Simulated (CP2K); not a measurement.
PbO (Litharge):

```
Pb O
1.0
     3.99000    0.00000    0.00000
     0.00000    3.99000    0.00000
     0.00000    0.00000    5.01000
Pb O
2 2
Direct
  0.50000 0.00000 0.76000
  0.00000 0.50000 0.24000
  0.50000 0.50000 0.00000
  0.00000 0.00000 0.00000
```

Base run:

* Program: CP2K 2026.2
* Functional: PBE
* Potentials or basis: GTH_SOC_POTENTIALS Pb GTH-PBE-q4, O GTH-PBE-q6; DZVP-MOLOPT-SR-GTH basis
* Density cutoff: 8163 eV
* k mesh: 7 × 7 × 6
* Occupations: fermi-dirac, width 0.05 eV
* Spin: spin-orbit coupling, no magnetisation

Its results: pressure 3.7 GPa; largest force 0.019 eV/Å.

Task: The run is repeated on the same cell with these changes: functional from PBE to PBEsol. What comes out?

Result: Pressure 2.2 GPa; largest force 0.020 eV/Å.

PBEsol binds more tightly than PBE, so the same cell stands under less pressure.

Caveats: the basis of atomic orbitals isn't converged, which shifts pressures, moduli and gaps; the potentials were made for another functional, which shifts forces and pressure (some runs).

Not every run made on this cell is shown here.

Wall times with 4 atoms in the input: PBE band structure with spin-orbit coupling, 29 s; PBEsol band structure with spin-orbit coupling, 30 s. They ran on one thread of Arm Neoverse V1. Each time covers all that its run computed. The hosts were shared with other jobs, which can slow a run.
